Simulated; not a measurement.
Al₂O₃, space group R3m, band-curvature effective masses by finite differences

Program: the program's Python interface.

Interactive session:
```pycon
>>> import dft as az
>>> import numpy as np
>>> structure = (
...     az.Lattice.of([1.500843, 0.866512, 5.766714], [-1.500843, 0.866512, 5.766714], [0.0, -1.733025, 5.766714])
...     .atom("Al", [0.807061, 0.807061, 0.807061])
...     .atom("Al", [0.30674, 0.30674, 0.30674])
...     .atom("O", [0.971827, 0.971827, 0.971827])
...     .atom("O", [0.417876, 0.417876, 0.417876])
...     .atom("O", [0.193495, 0.193495, 0.193495])
... )
>>> setup = (
...     structure.calculation()
...     .functional("PBEsol")
...     .kpoints(7)
...     .occupations("fixed")
... )
>>> # step 1: where the edges lie on the mesh
>>> res = setup.band_table().run(threads=1, backend="cpu")
DeckWarning: basis.ecutwfc = 420 eV, auto-derived from the records' recommended cutoffs: set by Al (normal level)
>>> data = res.report
>>> data["n_kpoints"], data["n_symmetry_ops"], data["n_pw"]
(44, 6, 841)
>>> res.unlabelled_reasons
['no_forces']
>>> levels = np.array(data["eigenvalues_ev"])
>>> filled = round(data["n_electrons"] / 2)
>>> edges = {"top filled band": (filled - 1, levels[:, filled - 1].argmax()), "lowest empty band": (filled, levels[:, filled].argmin())}
>>> gap = levels[:, filled].min() - levels[:, filled - 1].max()
>>> print(f"gap on the mesh {gap:.3f} eV")
gap on the mesh 4.174 eV
>>> if gap <= 0.05:
...     print("no gap: band-edge masses have no meaning here")
...     edges = {}
...
>>> reciprocal = 2 * np.pi * np.linalg.inv(res.lattice.cell_ang).T
>>> step = 0.03  # 1/A
>>> # m/m_e = (hbar^2/m_e) / (d2E/dk2), with hbar^2/m_e = 7.61996 eV A^2
>>> pairs = [(0, 1), (0, 2), (1, 2)]
>>> moves = [sign * axis for axis in np.eye(3) for sign in (-1, 1)]
>>> moves += [s1 * np.eye(3)[i] + s2 * np.eye(3)[j] for i, j in pairs for s1 in (1, -1) for s2 in (1, -1)]
>>> for name, (band, index) in edges.items():
...     together = int(np.sum(np.abs(levels[index] - levels[index, band]) < 2e-3))
...     print(name, "at k =", np.round(data["kpoints_frac"][index], 4), f"E = {levels[index, band]:.4f} eV, degeneracy {together}")
...     centre = np.array(data["kpoints_frac"][index]) @ reciprocal
...     points = [centre] + [centre + step * move for move in moves]
...     table = setup.band_structure(points, intervals=1, cartesian=True).run(threads=1, backend="cpu").band_structure().channels[0].eigenvalues_ev
...     if together > 1:
...         level = np.flatnonzero(np.abs(levels[index] - levels[index, band]) < 2e-3)
...         along = (table[1, level] + table[2, level] - 2 * table[0, level]) / step ** 2
...         print("  degenerate level, no single mass tensor; masses of its branches along x:", np.round(7.61996 / along, 3), "m_e")
...         continue
...     e = table[:, band]
...     hessian = np.diag((e[1:7:2] + e[2:7:2] - 2 * e[0]) / step ** 2)
...     for (i, j), (pp, pm, mp, mm) in zip(pairs, e[7:].reshape(3, 4)):
...         hessian[i, j] = hessian[j, i] = (pp - pm - mp + mm) / (4 * step ** 2)
...     curvatures, axes = np.linalg.eigh(hessian)
...     slope = (e[2:7:2] - e[1:7:2]) / (2 * step)
...     print("  slope (eV A):", np.round(slope, 3) + 0.0, "" if np.abs(slope).max() < 0.05 else "- no extremum here, so these are local curvatures and no band-edge masses")
...     for curvature, axis in zip(curvatures, axes.T):
...         print(f"  principal mass {7.61996 / curvature:8.3f} m_e along", np.round(axis, 2) + 0.0)
...
top filled band at k = [0. 0. 0.] E = 7.7434 eV, degeneracy 1
  slope (eV A): [0. 0. 0.]
  principal mass   -0.355 m_e along [0. 0. 1.]
  principal mass   -1.606 m_e along [1. 0. 0.]
  principal mass   -1.606 m_e along [0. 1. 0.]
lowest empty band at k = [0. 0. 0.] E = 11.9170 eV, degeneracy 1
  slope (eV A): [0. 0. 0.]
  principal mass    0.398 m_e along [ 0.  0. -1.]
  principal mass    0.347 m_e along [-1.  0.  0.]
  principal mass    0.347 m_e along [0. 1. 0.]
```

What to keep in mind:
- Along an axis with an odd division the mesh misses the point at one half; a gap read on a finite mesh is an upper bound on this functional's gap.
- Semilocal gaps usually lie well under measured ones.
- This cell is a computed structure, which may not be the phase found in nature.
- Gaps and levels are Kohn-Sham values on a finite set of k-points.
- Warnings are shown shortened and without file and line.
- The masses are finite-difference curvatures at extrema found on a coarse mesh, which needn't be the true band edges; a step that is long against the gap makes them too heavy. Negative values are curvatures of valence bands (the hole mass is their size). Spin-orbit coupling is left out, and light masses scale with the Kohn-Sham gap.
- The whole script took 15 s on 1 thread of Arm Neoverse V1, with other jobs on the host, peak memory 0.39 GiB.

(Lines on the test bed's own set-up are left out of the output.)
